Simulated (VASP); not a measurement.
A calculation with VASP 6.6.1 of NbB2 (native input, structure from a POSCAR):

The input INCAR:

```
ALGO = Normal ; EDIFF = 1E-7
ENCUT = 520 ; GGA = PE
ISIF = 2 ; ISMEAR = 0
LASPH = T ; LCHARG = T
LELF = T ; LREAL = F
LVHAR = T ; LWAVE = F
NBANDS = 16 ; NELM = 100
PREC = Accurate ; SIGMA = 0.1
```

KPOINTS

```
k-points
0
Gamma
  10 10 8
```

POSCAR

```
NbB2
3.086
    1.000000000000      0.000000000000      0.000000000000
   -0.500000000000      0.866025403791      0.000000000000
    0.000000000000      0.000000000000      1.071289695399
Nb B
1 2
Direct
    0.0000000000      0.0000000000      0.0000000000
    0.6666666667      0.3333333333      0.5000000000
    0.3333333333      0.6666666667      0.5000000000
```

Potentials or basis: VASP PAW PBE potentials, release 64 (Nb_pv, B).

Run with:

```sh
$ cat potpaw_PBE.64/Nb_pv/POTCAR potpaw_PBE.64/B/POTCAR > POTCAR
$ mpirun -np 1 vasp_std > vasp.out
```

Write the same calculation in another form: ASE script, Cartesian positions.

As run:

Contents of run.py:

```python
from ase.calculators.vasp import Vasp
from ase.dft.bandgap import bandgap
from ase.io import read

atoms = read('NbB2.xyz')
calc = Vasp(
    directory='calc',
    xc='pbe',
    pp='PBE',
    setups='materialsproject',
    prec='Accurate',
    encut=520,
    ediff=1e-06,
    ismear=0,
    sigma=0.1,
    lreal=False,
    lasph=True,
    nelm=100,
    algo='Normal',
    isif=2,
    lwave=False,
    lcharg=False,
    kpts=[10, 10, 8],
    gamma=True,
    nbands=16,
)
atoms.calc = calc

print('energy (eV):', atoms.get_potential_energy())
print('free energy (eV):', atoms.get_potential_energy(force_consistent=True))
print('forces (eV/A):')
print(atoms.get_forces())
print('stress (eV/A^3, Voigt):', atoms.get_stress())
print('Fermi level (eV):', calc.get_fermi_level())
gap, top, bottom = bandgap(calc)
print('band gap (eV):', gap, 'from (spin, k, band)', top, 'to', bottom)
```

File NbB2.xyz:

```xyz
3
Lattice="3.0860000000 0.0000000000 0.0000000000 -1.5430000000 2.6725543961 0.0000000000 0.0000000000 0.0000000000 3.3060000000" Properties=species:S:1:pos:R:3 pbc="T T T"
Nb     0.0000000000      0.0000000000      0.0000000000
B      1.5430000002      0.8908514653      1.6530000000
B     -0.0000000002      1.7817029308      1.6530000000
```

Potentials or basis: VASP PAW PBE potentials, release 64 (Nb_pv, B).

Command:

```console
$ python run.py
```

Both were run:

|  | native input, structure from a POSCAR | ASE script, Cartesian positions |
| --- | --- | --- |
| Pressure | 9.5 GPa | 9.5 GPa |
| Band gap on the k mesh | none (metal or under the smearing width) | none (metal or under the smearing width) |

Keys that steer only the numerical path or the files written may differ.

Time and hardware: of two timed runs behind this (PBE single point; inputs of 3 atoms), the shorter needed 34 s of wall time and the longer 41 s, on one MPI rank of Intel Xeon Platinum 8375C (Ice Lake). The hosts were shared with other jobs, which can slow a run.
